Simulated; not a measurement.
Space group P-3m1 (No. 164). a = 3.819 Å, b = 3.819 Å, c = 6.597 Å, α = 90.00°, β = 90.00°, γ = 120.00°
```tsv
atom	site	symmetry	x	y	z
Mg	1a	-3m.	0.0000	0.0000	0.0000
Br	2d	3m.	0.3333	0.6667	0.2278
```

Equation of state of this MgBr2 structure (not necessarily the ground state), with shape and atoms relaxed at each volume where symmetry leaves them free. Method: DFT PBEsol, scalar-relativistic, plane waves, PAW.

Cutoff 420 eV; k points 6×6×4 on the computed 3-atom cell (Γ-centred); Gaussian smearing, width 0.02 eV; no spin polarisation.

```csv
V (Å³/atom),E − E(largest V) (meV/atom),P (GPa),gap on mesh (eV)
26.111,1.72,0.62,4.32
26.945,-0.28,0.26,4.39
27.778,-0.79,0.00,4.41
28.611,-0.54,-0.10,4.43
29.445,0.00,-0.12,4.45
```

Question: Fit a third-order Birch–Murnaghan equation to E(V).

Answer: V0 = 27.81 Å³/atom, B0 = 5 GPa, B0' = 25.1. B0' is unusual or poorly fixed by this range.

The cell holds layers, and where no dispersion correction was added their binding is poorly described.

Timing: 5 of the runs behind this (inputs of 3 atoms) took 10 to 13 s of wall time each (median 13 s), on one thread of Arm Neoverse V1 or Intel Xeon Platinum 8375C (Ice Lake). The hosts were shared, so the times are rough. The program was a development build.
